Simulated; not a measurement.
The cell is BaSrO2 (R-3m) from a database structure; cell and atoms were relaxed with r2SCAN. The symmetry is R-3m (No. 166, trigonal); a = 3.776 Å, c = 18.621 Å in the conventional setting, 19.16 Å³ an atom. Ba has 6 O at 2.73 Å; Sr has 6 O at 2.62 Å; O has 3 Sr at 2.62 Å and 3 Ba at 2.73 Å.

```cif
data_structure
_symmetry_space_group_name_H-M 'R-3m:H'
_symmetry_Int_Tables_number 166
_cell_length_a 3.7759
_cell_length_b 3.7759
_cell_length_c 18.6207
_cell_angle_alpha 90.000
_cell_angle_beta 90.000
_cell_angle_gamma 120.000
_cell_volume 229.91
loop_
_atom_site_label
_atom_site_type_symbol
_atom_site_symmetry_multiplicity
_atom_site_Wyckoff_symbol
_atom_site_fract_x
_atom_site_fract_y
_atom_site_fract_z
_atom_site_occupancy
Ba1 Ba 3 a 0.00000 0.00000 0.00000 1
Sr1 Sr 3 b 0.33333 0.66667 0.16667 1
O1 O 6 c 0.66667 0.33333 0.08851 1
```

4 runs of a plane-wave code on this cell differ in the functional (and in the settings that go with it). Levels are in eV from each run's valence top; v1 is the last filled band, c1 the first empty one.

Run A, mean stress -0.4 GPa (compression positive):

| point | v4 | v3 | v2 | v1 | c1 | c2 |
| --- | --- | --- | --- | --- | --- | --- |
| Γ | -1.22 | -0.10 | -0.10 | -0.07 | 5.96 | 7.23 |
| T | -0.74 | -0.74 | -0.67 | -0.67 | 6.81 | 8.03 |
| H₂ | -0.93 | -0.54 | -0.33 | -0.25 | 6.92 | 7.40 |
| L | -0.97 | -0.76 | -0.51 | -0.26 | 5.83 | 7.26 |
| S₀ | -0.94 | -0.51 | -0.34 | -0.19 | 6.97 | 7.88 |
| F | -1.22 | -0.08 | -0.03 | 0.00 | 4.71 | 8.26 |

Run B, mean stress -4.8 GPa (compression positive):

| point | v4 | v3 | v2 | v1 | c1 | c2 |
| --- | --- | --- | --- | --- | --- | --- |
| Γ | -1.15 | -0.10 | -0.10 | -0.08 | 3.65 | 4.95 |
| T | -0.71 | -0.71 | -0.63 | -0.63 | 4.56 | 5.57 |
| H₂ | -0.87 | -0.51 | -0.32 | -0.24 | 4.62 | 5.07 |
| L | -0.94 | -0.70 | -0.49 | -0.26 | 3.65 | 4.85 |
| S₀ | -0.87 | -0.49 | -0.33 | -0.18 | 4.66 | 5.55 |
| F | -1.15 | -0.06 | -0.03 | 0.00 | 2.51 | 5.85 |

Run C, mean stress 0.0 GPa (compression positive):

| point | v4 | v3 | v2 | v1 | c1 | c2 |
| --- | --- | --- | --- | --- | --- | --- |
| Γ | -1.13 | -0.11 | -0.11 | -0.08 | 4.49 | 5.47 |
| T | -0.70 | -0.70 | -0.63 | -0.63 | 5.08 | 6.20 |
| H₂ | -0.86 | -0.49 | -0.31 | -0.23 | 5.15 | 5.63 |
| L | -0.89 | -0.70 | -0.48 | -0.24 | 4.12 | 5.48 |
| S₀ | -0.87 | -0.47 | -0.32 | -0.17 | 5.20 | 6.09 |
| F | -1.13 | -0.06 | -0.03 | 0.00 | 3.03 | 6.43 |

Run D, mean stress +1.5 GPa (compression positive):

| point | v4 | v3 | v2 | v1 | c1 | c2 |
| --- | --- | --- | --- | --- | --- | --- |
| Γ | -1.13 | -0.10 | -0.10 | -0.07 | 3.87 | 5.01 |
| T | -0.69 | -0.69 | -0.62 | -0.62 | 4.65 | 5.71 |
| H₂ | -0.85 | -0.50 | -0.31 | -0.24 | 4.73 | 5.17 |
| L | -0.91 | -0.69 | -0.48 | -0.25 | 3.74 | 4.99 |
| S₀ | -0.86 | -0.48 | -0.32 | -0.18 | 4.77 | 5.64 |
| F | -1.13 | -0.06 | -0.03 | 0.00 | 2.65 | 5.94 |

Question: Match the runs to LDA, PBE, r2SCAN, DDH-PBE0.

Answer: A is DDH-PBE0, B is LDA, C is r2SCAN, D is PBE. In order of the gap: LDA 2.51, PBE 2.65, r2SCAN 3.03, DDH-PBE0 4.71 eV. The stress vanishes for r2SCAN, which relaxed the cell.

No spin polarisation and no zero-point or thermal motion.

The runs are scalar-relativistic, without spin-orbit coupling.

The program warns that its thresholds are loose for a hybrid's stress.

The PAW potentials are those of the set soft_1; totals can't be set beside those of other sets.

Timing: 7 timed runs behind this (inputs of 4 atoms) took 9.1 s to 8.5 min of wall time each (median 32 s), on 2 threads of Arm Neoverse N1. Among them: LDA single point, 9.1 s; PBE band structure, 13 s; r2SCAN single point, 18 s; PBE relaxation, 32 s; r2SCAN relaxation, 60 s. Launch command: `dft run input.yaml --threads 2 --pin off --max-ram 2211MiB --backend cpu --events-out ev --progress --plain --runs-dir out`. This isn't a like-for-like benchmark. The hosts were shared, so the times are rough. The program was a development build.
